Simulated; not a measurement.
Set up this calculation, as the native input.

| Property | Result |
| --- | --- |
| Task | relaxation of cell and atoms |
| Functional | HSE06 |
| Potentials or basis | built-in PAW |
| Cutoff | 420 eV (not typed: the program's choice for these potentials) |
| k mesh | 5 × 5 × 4 |
| Occupations | fermi-dirac, width 0.05 eV |
| Spin | collinear spin, ferromagnetic start |
| Starting moments | [0.0, 4.0] μB |

MnPd:

```
Pd Mn
1.0
     2.87700    0.00000    0.00000
     0.00000    2.87700    0.00000
     0.00000    0.00000    3.58500
Pd Mn
1 1
Direct
  0.50000 0.50000 0.50000
  0.00000 0.00000 0.00000
```

The input as run:

input

```
crystal:
  lattice:
    - [2.877, 0.0, 0.0]
    - [0.0, 2.877, 0.0]
    - [0.0, 0.0, 3.585]
  atoms:
    - { symbol: Pd, position: [0.5, 0.5, 0.5] }
    - { symbol: Mn, position: [0.0, 0.0, 0.0], spin: 4.0 }
hamiltonian:
  xc: hse06
  pseudopotentials: { kind: paw }
magnetization:
  spin_polarized: true
kpoints:
  mp_grid: { grid: [5, 5, 4] }
scf:
  occupations: { method: fermi_dirac, width: 0.05 }
output:
  forces: true
  stress: true
  eigenvalues: true
relax:
  f_tol: 0.01
  max_steps: 40
  cell: { stress_tol: 0.05 }
```

It gave:

```json
{
 "Relaxed volume": "15.57 Å³/atom",
 "Relaxed cell": "a = 3.033 Å, b = 3.033 Å, c = 3.385 Å, α = 90.00°, β = 90.00°, γ = 90.00°",
 "Space group after relaxing (to 0.05 Å)": "P4/mmm (No. 123)",
 "Energy gained by relaxing": "53.7 meV/atom",
 "Ionic steps": "8",
 "Pressure after relaxing": "0.0 GPa",
 "Band gap on the k mesh": "none (metal or under the smearing width)",
 "Net moment": "4.77 μB per cell",
 "Absolute moment": "4.91 μB per cell",
 "Site moments": "Pd +0.27; Mn +4.40 μB"
}
```

Caveat: the k mesh is coarse (spacing up to 0.44 Å⁻¹), so the values aren't converged, least of all with exact exchange; the magnetic or orbital state may not be the lowest; the plane-wave basis is chosen anew once the cell has moved, so the energies of steps on either side of that aren't comparable; the PAW data sets come from PBE, with cores solved anew for the run's functional, which leaves a small shift of forces and pressure.

Run time: 6.3 min on 1 × NVIDIA H100 80GB HBM3 with 2 threads of AMD EPYC 7R13 Processor (Zen 3), on a shared host, peak memory 1.8 GiB.
